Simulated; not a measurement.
BiBrO:

```
Bi Br O
1.0
     3.91600    0.00000    0.00000
     0.00000    3.91600    0.00000
     0.00000    0.00000    8.07700
Bi Br O
2 2 2
Direct
  0.50000 0.00000 0.84600
  0.00000 0.50000 0.15400
  0.50000 0.00000 0.34700
  0.00000 0.50000 0.65300
  0.50000 0.50000 0.00000
  0.00000 0.00000 0.00000
```

Base run:

* Program: an electronic-structure code
* Functional: r2SCAN
* Potentials or basis: all-electron LAPW, scalar-relativistic
* Cutoff: 297 eV (chosen from the basis error)
* Basis error allowed: 0.002 eV/atom
* k mesh: 7 × 7 × 4
* Occupations: fermi-dirac, width 0.05 eV
* Spin: no spin polarisation

Its results: band gap on the k mesh 2.56 eV, indirect (least direct gap 2.76 eV); pressure 1.4 GPa; largest force 0.091 eV/Å.

**Question.** The run is repeated on the same cell with these changes: functional from r2SCAN to PBEsol. What comes out?

**Answer.** Band gap on the k mesh 2.08 eV, indirect (least direct gap 2.27 eV); pressure 0.0 GPa; largest force 0.158 eV/Å.

r2SCAN gives the wider gap, since meta-GGAs in the generalised Kohn-Sham scheme recover part of the derivative discontinuity.

Caveats: spin-orbit coupling is left out, which as a rule narrows the gap of such compounds by several tenths of an eV.

Wall time of the runs with 6 atoms in the input: r2SCAN band structure, 39 s; PBEsol band structure, 40 s. They ran on 4 threads of Intel Xeon Platinum 8375C (Ice Lake). The times give a sense of scale, and aren't a controlled comparison. The hosts were shared, so the times are rough. The program was a development build.
